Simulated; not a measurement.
## SiO2 — quadrupolar parameters

The cell is an entry of the Crystallography Open Database (COD; perhaps a calculated or model structure), ions relaxed with PBE at fixed cell.

Space group I2_12_12_1 (No. 24); a = 4.1154, b = 4.4201, c = 15.5724 Å.

| site | Wyckoff | site symmetry | x | y | z |
| --- | --- | --- | --- | --- | --- |
| Si1 | 4c | ..2 | 0.0000 | 0.2500 | 0.3108 |
| Si3 | 4c | ..2 | 0.5000 | 0.7500 | 0.0627 |
| O5 | 8d | 1 | 0.7397 | 0.5659 | 0.1282 |
| O9 | 4a | 2.. | 0.8224 | 0.0000 | 0.2500 |
| O11 | 4b | .2. | 0.7500 | 0.0563 | 0.5000 |

One atom of each set is listed; the run and its k-mesh use a cell of 12 atoms with edges of 8.35, 8.35, 8.35 Å.

Computed with an electronic-structure code: DFT, r2SCAN, plane waves and PAW (field gradients read without the response of the frozen cores, which leaves them typically 4 to 6 % off), scalar-relativistic, 500 eV cutoff, Γ-centred 7×7×7 k-points, Fermi–Dirac smearing 0.02 eV.

V_zz is the principal component of the electric field gradient with the largest magnitude, η = (V_xx − V_yy)/V_zz and C_Q = eQV_zz/h.

¹⁷O: I = 5/2, Q = -25.58 mb. Q values from Pyykkö, Mol. Phys. 116, 1328 (2018).

```tsv
site	atoms	first shell	V_xx, V_yy, V_zz (10²¹ V/m²)	η	C_Q (MHz)
Si1	2	4 O at 1.63–1.65 Å	-0.29, -0.88, 1.17	0.51	–
Si3	2	4 O at 1.64–1.66 Å	-2.02, -2.26, 4.28	0.05	–
O5	4	2 Si at 1.64–1.65 Å, angle 120°	-1.32, -7.71, 9.03	0.71	-5.59
O9	2	2 Si at 1.63 Å, angle 127°	-2.06, -6.95, 9.01	0.54	-5.57
O11	2	2 Si at 1.66 Å, angle 118°	-0.73, -8.86, 9.59	0.85	-5.93
```

At O5 and O9 V_zz runs parallel to the line that joins its two neighbours (within 8°) in each case.

Si has no stable isotope with a ground-state quadrupole moment in the table, so no C_Q is given.

The largest force is 0.5 eV/Å, so the atoms aren't at the calculated equilibrium and relaxing them would move these values.

The run took 80 s of wall time (80 s of CPU time) and 0.86 GiB at its peak, on 1 thread of Intel Xeon Platinum 8259CL CPU @ 2.50GHz (Skylake/Cascade Lake) (x86_64; 8 cores open to the job, memory cap 3.0 GiB, no GPU), a shared host with a load of 0.4 a core.
